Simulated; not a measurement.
AlCr$_{3}$B$_{4}$: how the SCF end depends on the start

The cell (8 atoms) is AlCr$_{3}$B$_{4}$ as a measured crystal structure (space group Pmmm). Source: COD entry 4343328, which need not be the ambient phase.

```
CELL_PARAMETERS angstrom
2.95560 0.00000 0.00000
0.00000 2.97780 0.00000
0.00000 0.00000 8.05390
ATOMIC_POSITIONS crystal
Cr 0.50000 0.00000 0.00000
Cr 0.00000 0.00000 0.29923
Cr 0.00000 0.00000 0.70077
Al 0.50000 0.50000 0.50000
B 0.00000 0.50000 0.10770
B 0.00000 0.50000 0.89230
B 0.50000 0.50000 0.22140
B 0.50000 0.50000 0.77860
```

Atoms are numbered from 1 in the order listed.

Level of theory: development build ahead of 0.2.0, DFT, PBE, PAW, plane waves, scalar-relativistic.

```json
{
  "Plane-wave cutoff": "420 eV",
  "k-point mesh": "6×6×3 (Γ-centred)",
  "Occupations": "Gaussian smearing, 0.1 eV",
  "Valence electrons": "57"
}
```

The total moment includes the space between the atomic spheres.

A small moment in a metal is sensitive to the mesh and the smearing.

Machine: 2 threads of Arm Neoverse V2, with other jobs on the host.

“Plain SCF” means no search for lower states. The default search lets the program follow hints of a lower state (another filling of open shells, a soft direction), where it sees any. The standard search can try other orders and fillings too, with no guarantee of the lowest state. With a search on, the program may also reshape the start on open shells. Ends within 0.2 meV/atom and 0.1 μB count as one state.

State 1 (lowest found): magnetic with very unequal moments on like atoms, site moments Cr1 0.19, Cr2 0.09, Cr3 0.09 μB, total 0.38 μB per cell, no gap on the k-mesh; pressure -4.3 GPa. Reached from:
- opposed moments +--, default search for lower states [Cr1 3.00, Cr2 -3.00, Cr3 -3.00 μB]: 21 iterations, 13 s
- the moments in brackets, standard search for lower states [Cr1 3.00, Cr2 -3.00, Cr3 -3.00 μB]: 21 iterations, 13 s
- opposed moments +--, plain SCF [Cr1 3.00, Cr2 -3.00, Cr3 -3.00 μB]: 24 iterations, 11 s
- opposed moments ++-, plain SCF [Cr1 3.00, Cr2 3.00, Cr3 -3.00 μB]: 31 iterations, 20 s
- usual moments times 0.4, signs +--, plain SCF [Cr1 1.20, Cr2 -1.20, Cr3 -1.20 μB]: 31 iterations, 13 s
- parallel moments scaled by 0.1, plain SCF [Cr1 0.30, Cr2 0.30, Cr3 0.30 μB]: 24 iterations, 10 s
- spin on, no moments given (the program may seed its own), plain SCF: 27 iterations, 11 s
- parallel moments, default search for lower states [Cr1 3.00, Cr2 3.00, Cr3 3.00 μB]: 18 iterations, 11 s
- a moment on one site alone, plain SCF [Cr3 3.00 μB]: 37 iterations, 24 s
- the moments in brackets, symmetry off, plain SCF [Cr1 3.00, Cr2 -3.00, Cr3 -3.00 μB]: 27 iterations, 31 s
- opposed moments +-+, plain SCF [Cr1 3.00, Cr2 -3.00, Cr3 3.00 μB]: 31 iterations, 21 s
- parallel moments, plain SCF [Cr1 3.00, Cr2 3.00, Cr3 3.00 μB]: 24 iterations, 10 s
- the moments in brackets, symmetry off, default search [Cr1 3.00, Cr2 -3.00, Cr3 -3.00 μB]: 20 iterations, 31 s

State 2, degenerate with state 1: non-magnetic (no spin polarisation), no gap on the k-mesh; pressure -4.4 GPa. Reached from:
- no spin polarisation: 8 iterations, 2.1 s

Distinct self-consistent solutions found: 2, from 14 converged runs. The lowest 2 states are equal in energy within the accuracy (under 0.2 meV/atom). Switching spin polarisation off costs nothing measurable. These are lowest states among those tried, not proven ground states.
